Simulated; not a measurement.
# Bi2PdPt: what symmetry allows forces and stress to be

```
Bi Pd Pt
1.0
     4.39293    0.00000    0.00000
    -2.19647    3.80439    0.00000
     0.00000    0.00000    5.37145
Bi Pd Pt
2 1 1
Direct
  0.33333 0.66667 0.30772
  0.66667 0.33333 0.69228
  0.00000 0.00000 0.50000
  0.00000 0.00000 0.00000
```

These are results of DFT PBE, scalar-relativistic, plane waves, PAW, not measurements.

Cutoff 420 eV; k points 12×12×8 on the computed 4-atom cell (Γ-centred); Gaussian smearing, width 0.10 eV; no spin polarisation.

This distorted cell has space group P-3m1, with 12 operations.

Q: Without a calculation: in which directions can each atom feel a force?

A: A force must be left unchanged by every operation that keeps its atom in place, so it lies in the space that those operations leave fixed. Atoms that the group maps onto each other feel forces of one size.
```json
{"atom": "Bi1", "site symmetry": "3m.", "operations at the site": "6", "equivalent to atom": "1", "allowed force (Cartesian)": "along (0.00, 0.00, 1.00)"}
{"atom": "Bi2", "site symmetry": "3m.", "operations at the site": "6", "equivalent to atom": "1", "allowed force (Cartesian)": "along (0.00, 0.00, 1.00)"}
{"atom": "Pd3", "site symmetry": "-3m.", "operations at the site": "12", "equivalent to atom": "3", "allowed force (Cartesian)": "none"}
{"atom": "Pt4", "site symmetry": "-3m.", "operations at the site": "12", "equivalent to atom": "4", "allowed force (Cartesian)": "none"}
```

That leaves 1 independent force component of 12. A relaxation in this cell that keeps the symmetry moves the atoms in these directions alone.

Q: And the stress tensor?

A: It must be invariant under the point group, which leaves 2 independent components: yz, xz, xy vanish; xx = yy.

Q: Do the computed values obey this?

A: Yes. Forces (eV/Å):
```
Bi1  0.000  0.000 -2.751
Bi2  0.000  0.000  2.751
Pd3  0.000  0.000  0.000
Pt4  0.000  0.000  0.000
```

Stress (GPa, compression positive, xx yy zz yz xz xy): 8.37 8.37 9.04 0.00 0.00 0.00. The program imposes the same operations on density, forces and stress, so this confirms the analysis and is no independent test of the calculation.

Spin–orbit coupling is left out, which can shift energies with elements as heavy as these.

Run time: the PBE single point behind this (4 atoms in its input) needed 26 s on one thread (processor not recorded). The command was `dft run input.yaml --threads 1 --pin off --max-ram 1331MiB --backend cpu --events-out ev --progress --plain --runs-dir out`. The program was a development build.
